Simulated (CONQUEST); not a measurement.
The system is BaO.

```xyz
4
Lattice="3.8891 0.0000 0.0000 0.0000 3.8891 0.0000 0.0000 0.0000 5.5000" Properties=species:S:1:pos:R:3 pbc="T T T"
Ba    0.0197    3.8450    5.4949
Ba    1.9643    1.9004    2.7449
O     0.0310    3.8834    2.7763
O     1.9755    1.9389    0.0263
```

The cell isn't the ideal one: atoms moved at random, drawn with an rms of 0.05 Å.

Base run:

* Program: CONQUEST 1.3
* Functional: PBE
* Potentials or basis: PseudoDojo NC PBE, SZ, grid cutoff 150 Ha
* k mesh: 7 × 7 × 5
* Occupations: fermi-dirac, width 0.05 eV
* Spin: no spin polarisation

Its results: band gap on the k mesh none (metal or under the smearing width); pressure 21.7 GPa; largest force 0.308 eV/Å.

Problem. The run is repeated on the same cell with these changes: potentials or basis from PseudoDojo NC PBE, SZ, grid cutoff 150 Ha to PseudoDojo NC PBE, DZP, grid cutoff 150 Ha. What comes out?

Solution. Band gap on the k mesh 1.86 eV; pressure 4.9 GPa; largest force 0.064 eV/Å.

Caveats: the basis of atomic orbitals isn't converged, which shifts pressures, moduli and gaps; the atomic basis is small (some runs); spin-orbit coupling is left out, which moves the levels of the heavy elements (some runs); an odd mesh through Γ misses points on the zone boundary, where band edges often lie (some runs).

Run times: of two timed runs behind this (PBE single point), the shorter took 24 s of wall time and the longer 2 min, on one thread of Intel Xeon Platinum 8488C (Sapphire Rapids). Launch command: `OMP_NUM_THREADS=1 Conquest`. The hosts were shared with other jobs.
